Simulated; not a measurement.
# LuH2 (Fm-3m): a series of runs

One crystal, LuH2, is run at these levels: PBE; tasks: single point.

Everything below comes from runs of the program. Logs are shortened: lines on timing, memory, paths and dates and some standing lists are left out, and cuts for length are marked.

## (1) The structure

Symmetry: Fm-3m, No. 225, cubic system. The conventional cell has a = 5.033 Å, b = 5.033 Å, c = 5.033 Å, α = 90.00°, β = 90.00°, γ = 90.00°. Around Lu (site symmetry m-3m) lie 8 H at 2.18 Å. Around H (site symmetry -43m) lie 4 Lu at 2.18 Å.

## (2) Single point, PBE, 9.99 Å³/atom (volume scaled by 0.94)

File input.yaml:

```yaml
crystal:
  lattice:
    - [0.0, 2.4651284426, 2.4651284426]
    - [2.4651284426, 0.0, 2.4651284426]
    - [2.4651284426, 2.4651284426, 0.0]
  atoms:
    - { symbol: Lu, position: [0.0, 0.0, 0.0] }
    - { symbol: H, position: [0.75, 0.75, 0.75] }
    - { symbol: H, position: [0.25, 0.25, 0.25] }
kpoints:
  mp_grid: { grid: [9, 9, 9] }
scf:
  occupations: { method: fermi_dirac, width: 0.05 }
hamiltonian:
  xc: pbe
  pseudopotentials: { kind: all_electron, lapw: { basis_error: 0.001 } }
output:
  forces: true
  stress: true
  eigenvalues: true
```

Potentials or basis: all-electron LAPW, scalar-relativistic.

The run is started by

```bash
> dft run input.yaml --threads 2 --pin off --max-ram 6144MiB --backend cpu --events-out ev --progress --plain --runs-dir out
```

The program printed:

```text
Warning: RAYON_NUM_THREADS=2 ignored (pool sized by the plan → 2); use --threads N
LAPW: plane waves up to 8.429 Å⁻¹, error target 1.0e-3 eV per atom; small_component_spin mean_spin; H in spheres of 0.690 Å, 1 of its electrons in bands, Dirac shells []; Lu in spheres of 1.445 Å, 41 of its electrons in bands, Dirac shells [] (how accurate: hamiltonian.pseudopotentials.lapw.basis_error, Limitations)
Engine: dft, aarch64-unknown-linux-gnu
Pseudopotentials: kind: all_electron
Pseudopotential: Lu, LAPW, valence charge 41, lapw/all_electron/scalar/gaussian/Lu, Koelling and Harmon's equation, gaussian nucleus
Pseudopotential: H, LAPW, valence charge 1, lapw/all_electron/scalar/gaussian/H, Koelling and Harmon's equation, gaussian nucleus
Functional definition: PBE
  parameter kappa = 0.804
  parameter beta = 0.06672455060314922
  exchange = pbe_x(kappa = kappa, mu = beta*pi^2/3)
  correlation = pbe_c(beta = beta)
Crystal: 3 atoms, lattice volume = 29.960 Å³
Basis set: ecut = 270.68392301113585 eV, 307 PW (Γ), exchange–correlation at level 2
Bands: 26, of which v1, the nominal top of the filled ones, is band 22 counted from 1 (21 counted from 0)
Symmetry: 48 space group operations
Space group: Fm-3m (ITA 225), of the structure as read, at distance tolerance 3.1e-5 Å
k-points: 35 of 729
Non-local potential: Lu, projectors of the file, none
Non-local potential: H, projectors of the file, none
Initial density: superposition of atomic densities (chi_scale 0.1, normalization cell, long waves kept (reshape's long-wave potential 0.00 eV rms))
Initial wavefunctions: plane waves of lowest kinetic energy (no species holds an atomic orbital)
Functional: x = pbe(κ = 0.804, μ = 0.2195149727645171), c = pbe(β = 0.06672455060314922)
iter 1 solved again at ethr=3.02e-3 eV; its pass at ethr=1.00e-1 eV (dr2=1.30e0 eV) is discarded
SCF iter   1: F=—  HF=-396277.512058 eV  |F-HF|=—  |Δ(HF+E_count)|=         —  Δρ=6.64e-2  dr2=1.30e0  ethr=3.02e-3  ⟨swp⟩=2.0  Hψ=5741  notcnv=0
preconditioner: auto → Kerker (q_TF=auto, 2.898 Å⁻¹)  [metal: Δε(μ)=0.149 eV  Ē_g=13.693 eV  σ=0.050 eV  W_gap=0.48  n_scr=14 (ndim 8)  ℏωp=33.9 eV  f_vac=0.000  D(μ)=0.73/eV (n_scr^D=0)]
SCF iter   2: F=—  HF=-396276.994223 eV  |F-HF|=—  |Δ(HF+E_count)|=   5.18e-1  Δρ=3.81e-2  dr2=4.62e-1  ethr=3.02e-3  ⟨swp⟩=2.9  Hψ=2817  notcnv=0
SCF iter   3: F=—  HF=-396276.899804 eV  |F-HF|=—  |Δ(HF+E_count)|=   9.44e-2  Δρ=2.55e-2  dr2=2.27e-1  ethr=1.07e-3  ⟨swp⟩=2.0  Hψ=2609  notcnv=0
SCF iter   4: F=—  HF=-396276.733994 eV  |F-HF|=—  |Δ(HF+E_count)|=   1.66e-1  Δρ=1.10e-2  dr2=4.70e-2  ethr=5.27e-4  ⟨swp⟩=3.0  Hψ=2908  notcnv=0
iter 5 solved again at ethr=6.17e-6 eV; its pass at ethr=1.09e-4 eV (dr2=2.65e-3 eV) is discarded
SCF iter   5: F=—  HF=-396276.746364 eV  |F-HF|=—  |Δ(HF+E_count)|=         —  Δρ=2.57e-3  dr2=2.66e-3  ethr=6.17e-6  ⟨swp⟩=2.0  Hψ=4602  notcnv=0
the basis was enlarged: its passes take 127.9 KiB over the memory plan, 2 of 2 planned eigensolver slots
SCF iter   6: F=—  HF=-396276.746598 eV  |F-HF|=—  |Δ(HF+E_count)|=   2.35e-4  Δρ=1.02e-3  dr2=2.92e-4  ethr=6.17e-6  ⟨swp⟩=2.2  Hψ=2720  notcnv=0
SCF iter   7: F=—  HF=-396276.746714 eV  |F-HF|=—  |Δ(HF+E_count)|=   1.15e-4  Δρ=1.61e-4  dr2=7.76e-6  ethr=6.79e-7  ⟨swp⟩=3.0  Hψ=2782  notcnv=0
SCF iter   8: F=—  HF=-396276.746713 eV  |F-HF|=—  |Δ(HF+E_count)|=   3.08e-7  Δρ=5.67e-5  dr2=1.34e-6  ethr=1.80e-8  ⟨swp⟩=3.0  Hψ=2828  notcnv=0
SCF iter   9: F=-396276.746714 eV  HF=-396276.746714 eV  |F-HF|=1.76e-8  |Δ(HF+E_count)|=   1.23e-7  Δρ=1.57e-5  dr2=8.71e-8  ethr=3.11e-9  ⟨swp⟩=3.0  Hψ=2780  notcnv=0
SCF 1 converged in 9 iterations: F = -396276.746714 eV  dr2 = 8.71e-8
SCF converged after 9 iterations
Free energy (F): -396276.746714 eV
Harris-Foulkes:  -396276.746714 eV  (|F-HF|=1.76e-8)
Internal energy: -396276.740235 eV  (E = F + TS)
E sigma→0 (E₀):  -396276.743474 eV
Entropy (-TS):   -0.006478 eV (-2.159 meV/atom)
Fermi energy:    15.434044 eV
--- Per-component energies (eV) ---
  E_band       = -3680.268975
  E_kinetic    = 439543.620122
  E_xc         = -8230.777681
  E_electrostatic = -827589.582676  (all electrons and nuclei)
  E_smearing   = -0.006478  (= −TS)
  E_closure    = 0.000000  (closes the sum)
  E_atoms      = -396263.532136  (free atoms, spherical and without spin; not in F)
  Σ components = -396276.746714   (vs F -396276.746714, Δ=0.00e0)
  Basis errors (estimates in eV, not in F): energy 4.1e-4 per atom: plane waves 3.7e-4 (2.2e-4 summed), levels above the bands 3.2e-61, relativity 2.8e-8, radial functions 4.3e-5, core shells 4.0e-8; eigenvalues (radial functions only) 6.1e-6; not estimated: angular momenta, meshes, grids; target (lapw.basis_error) 1.0e-3; muffin-tin radii H 0.690 Å, Lu 1.445 Å
--- Forces (eV/Å), atoms counted from 1 ---
  atom   1  Lu    -0.00000000    -0.00000000    -0.00000000
  atom   2  H      0.00000000     0.00000000     0.00000000
  atom   3  H      0.00000000    -0.00000000     0.00000000
  max |Σ_I F_I| component: 8.67e-19 eV/Å
--- Stress (GPa, compression-positive) ---
        5.464401       0.000000       0.000000
        0.000000       5.464401       0.000000
        0.000000       0.000000       5.464401
  P = ⅓ Tr σ = 5.4644 GPa (54.644 kbar)
--- Band table (eV; the first three rows and the last of 35) ---
  k-point 0: bands = ["-337.2929", "-337.2929", "-337.2929", "-171.2756", "-171.2756", "-171.2756", "-171.2727", "-171.2727", "-40.5118", "-11.0226", "-11.0226", "-11.0226", "5.8902", "10.3081", "10.6877", "10.6877", "10.6877", "10.7700", "10.7700", "10.7700", "14.9942", "16.9345", "16.9345", "16.9345", "19.9402", "19.9402"]
  k-point 1: bands = ["-337.2929", "-337.2929", "-337.2929", "-171.2756", "-171.2756", "-171.2756", "-171.2727", "-171.2727", "-40.5084", "-11.0902", "-11.0307", "-11.0307", "6.1946", "10.3004", "10.6853", "10.6933", "10.6933", "10.7591", "10.7591", "10.7704", "13.8695", "17.0992", "17.0992", "18.4119", "19.7446", "19.7446"]
  k-point 2: bands = ["-337.2929", "-337.2929", "-337.2929", "-171.2756", "-171.2756", "-171.2756", "-171.2727", "-171.2727", "-40.4998", "-11.2567", "-11.0510", "-11.0510", "7.0007", "10.2803", "10.6828", "10.7055", "10.7055", "10.7365", "10.7365", "10.7712", "12.5894", "17.3439", "17.3439", "19.6504", "19.6504", "20.3736"]
  k-point 34: bands = ["-337.2929", "-337.2929", "-337.2929", "-171.2756", "-171.2756", "-171.2756", "-171.2727", "-171.2727", "-40.4736", "-11.4187", "-11.3448", "-11.1958", "10.1877", "10.1977", "10.6786", "10.6967", "10.7009", "10.7317", "10.7318", "10.9817", "11.0310", "14.3791", "17.6554", "21.2345", "21.7599", "23.1076"]
```

Run time: 3.8 s. Hardware: 2 threads of Arm Neoverse V2, shared host; peak memory 0.29 GiB.

Results:

- Free energy: -396276.7467 eV
- Pressure: 5.5 GPa
- Band gap on the k mesh: none (metal or under the smearing width)

## (3) Single point, PBE, 10.20 Å³/atom (volume scaled by 0.96)

Changes to input.yaml since step 2:

```diff
@@ -2,5 +2,5 @@
   lattice:
-    - [0.0, 2.4651284426, 2.4651284426]
-    - [2.4651284426, 0.0, 2.4651284426]
-    - [2.4651284426, 2.4651284426, 0.0]
+    - [0.0, 2.482489074, 2.482489074]
+    - [2.482489074, 0.0, 2.482489074]
+    - [2.482489074, 2.482489074, 0.0]
   atoms:
```

Potentials or basis: all-electron LAPW, scalar-relativistic.

The run is started by

```bash
> dft run input.yaml --threads 2 --pin off --max-ram 6144MiB --backend cpu --events-out ev --progress --plain --runs-dir out
```

Wall time 3.9 s (2 threads of Arm Neoverse V2, shared host); peak memory 0.29 GiB.

Results (log left out):

```yaml
Free_energy: -396276.7639 eV
Pressure: 3.2 GPa
Band_gap_on_the_k_mesh: none (metal or under the smearing width)
```

## (4) Single point, PBE, 10.41 Å³/atom (volume scaled by 0.98)

Changes to input.yaml since step 3:

```diff
@@ -2,5 +2,5 @@
   lattice:
-    - [0.0, 2.482489074, 2.482489074]
-    - [2.482489074, 0.0, 2.482489074]
-    - [2.482489074, 2.482489074, 0.0]
+    - [0.0, 2.4996102294, 2.4996102294]
+    - [2.4996102294, 0.0, 2.4996102294]
+    - [2.4996102294, 2.4996102294, 0.0]
   atoms:
```

The run is started by

```bash
> dft run input.yaml --threads 2 --pin off --max-ram 6144MiB --backend cpu --events-out ev --progress --plain --runs-dir out
```

It took 3.9 s on 2 threads of Arm Neoverse V2, shared host; peak memory 0.29 GiB.

Results (log left out):

```
Free energy            : -396276.7725 eV
Pressure               : 1.2 GPa
Band gap on the k mesh : none (metal or under the smearing width)
```

## (5) Single point, PBE, 10.62 Å³/atom

Changes to input.yaml since step 4:

```diff
@@ -2,5 +2,5 @@
   lattice:
-    - [0.0, 2.4996102294, 2.4996102294]
-    - [2.4996102294, 0.0, 2.4996102294]
-    - [2.4996102294, 2.4996102294, 0.0]
+    - [0.0, 2.5165, 2.5165]
+    - [2.5165, 0.0, 2.5165]
+    - [2.5165, 2.5165, 0.0]
   atoms:
```

The run is started by

```bash
> dft run input.yaml --threads 2 --pin off --max-ram 6144MiB --backend cpu --events-out ev --progress --plain --runs-dir out
```

It took 4.1 s on 2 threads of Arm Neoverse V2, shared host; peak memory 0.29 GiB.

It converged, with:

```
Free energy            : -396276.7734 eV
Pressure               : -0.7 GPa
Band gap on the k mesh : none (metal or under the smearing width)
```

## (6) Single point, PBE, 10.84 Å³/atom (volume scaled by 1.02)

Changes to input.yaml since step 5:

```diff
@@ -2,5 +2,5 @@
   lattice:
-    - [0.0, 2.5165, 2.5165]
-    - [2.5165, 0.0, 2.5165]
-    - [2.5165, 2.5165, 0.0]
+    - [0.0, 2.5331660486, 2.5331660486]
+    - [2.5331660486, 0.0, 2.5331660486]
+    - [2.5331660486, 2.5331660486, 0.0]
   atoms:
```

Potentials or basis: all-electron LAPW, scalar-relativistic.

The run is started by

```bash
> dft run input.yaml --threads 2 --pin off --max-ram 6144MiB --backend cpu --events-out ev --progress --plain --runs-dir out
```

Wall time 4.2 s (2 threads of Arm Neoverse V2, shared host); peak memory 0.29 GiB.

The run converged. Its results:

* Free energy: -396276.7672 eV
* Pressure: -2.4 GPa
* Band gap on the k mesh: none (metal or under the smearing width)

## (7) Single point, PBE, 11.05 Å³/atom (volume scaled by 1.04)

Changes to input.yaml since step 6:

```diff
@@ -2,5 +2,5 @@
   lattice:
-    - [0.0, 2.5331660486, 2.5331660486]
-    - [2.5331660486, 0.0, 2.5331660486]
-    - [2.5331660486, 2.5331660486, 0.0]
+    - [0.0, 2.5496156397, 2.5496156397]
+    - [2.5496156397, 0.0, 2.5496156397]
+    - [2.5496156397, 2.5496156397, 0.0]
   atoms:
```

The run is started by

```bash
> dft run input.yaml --threads 2 --pin off --max-ram 6144MiB --backend cpu --events-out ev --progress --plain --runs-dir out
```

Wall time 4.2 s (2 threads of Arm Neoverse V2, shared host); peak memory 0.29 GiB.

Results (log left out):

```yaml
Free_energy: -396276.7546 eV
Pressure: -3.9 GPa
Band_gap_on_the_k_mesh: none (metal or under the smearing width)
```

## (8) Single point, PBE, 11.26 Å³/atom (volume scaled by 1.06)

Changes to input.yaml since step 7:

```diff
@@ -2,5 +2,5 @@
   lattice:
-    - [0.0, 2.5496156397, 2.5496156397]
-    - [2.5496156397, 0.0, 2.5496156397]
-    - [2.5496156397, 2.5496156397, 0.0]
+    - [0.0, 2.5658556676, 2.5658556676]
+    - [2.5658556676, 0.0, 2.5658556676]
+    - [2.5658556676, 2.5658556676, 0.0]
   atoms:
```

The run is started by

```bash
> dft run input.yaml --threads 2 --pin off --max-ram 6144MiB --backend cpu --events-out ev --progress --plain --runs-dir out
```

Wall time 3.7 s (2 threads of Arm Neoverse V2, shared host); peak memory 0.28 GiB.

It converged, with:

```
Free energy            : -396276.7363 eV
Pressure               : -5.3 GPa
Band gap on the k mesh : none (metal or under the smearing width)
```
